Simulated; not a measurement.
**TlF**

**The experiment.** The Crystallography Open Database holds a cell as deposited of tetragonal TlF (space group P4/nmm), temperature not stated (2000): a, c = 3.783, 6.123 Å, 21.91 Å³/atom.

Method: r²SCAN, scalar-relativistic; no spin polarisation; PAW, 500 eV, Γ-centred 6×6×4 mesh, 0.05 eV Gaussian smearing; PAW files: the program's generated set soft_2.

```
CELL_PARAMETERS angstrom
3.69590 0.00000 0.00000
0.00000 3.69590 0.00000
0.00000 0.00000 6.30791
ATOMIC_POSITIONS crystal
Tl 0.50000 0.00000 0.25122
Tl 0.00000 0.50000 0.74878
F 0.50000 0.00000 0.86708
F 0.00000 0.50000 0.13292
```

The chain of runs began from a cell as deposited in COD, expanded in volume.

The cell above was scaled in volume, and shape and atoms were relaxed at each volume within its symmetry. Energies are counted from the cell above.

The cell is relaxed to zero pressure at this level.

```tsv
V (Å³/atom)	ΔE (meV/atom)	P (GPa)
20.68	2.0	0.80
21.11	0.5	0.35
21.54	0.0	0.02
21.97	0.3	-0.26
22.40	1.3	-0.46
23.05	3.6	-0.65
```

Q: Can a bulk modulus be trusted from these points?

A: No. The energies are smooth (scatter 0.00 meV/atom), but the fit's B0′ of 12.1 is out of the usual range: the curve is too flat or too lopsided over this range, as for soft or weakly bound crystals, and a third-order form can't fix it.

**Against experiment.** r²SCAN gives 3.696, 6.308 Å and 21.54 Å³/atom, −1.7 % in volume (−0.6 % in length) from the database's cell. The axes miss by −2.3 %, +3.0 %, so errors cancel in the volume. The static lattice lacks zero-point motion and thermal expansion; that covers some of the miss, perhaps all. Spin–orbit coupling, left out, also moves the volume of such heavy elements' compounds.

For elements this heavy, spin–orbit coupling would shift levels and gaps; it isn't included here. The structure is layered, and this functional has no dispersion term, so the layers' spacing is poorly fixed, often too long, and so is what hangs on it.

Wall-clock times with 4 atoms in the input, where recorded: r2SCAN fixed-volume relaxation (5 runs), 8.2 to 9.7 s each; r2SCAN single point, 9.6 s. They ran on 4 threads of Intel Xeon 6975P-C (Granite Rapids). Launch command: `dft run input.yaml --threads 4 --pin off --max-ram 7168MiB --backend cpu --events-out ev --progress --plain --runs-dir out`. This isn't a like-for-like benchmark. The hosts were shared, so the times are rough. The program was a development build.
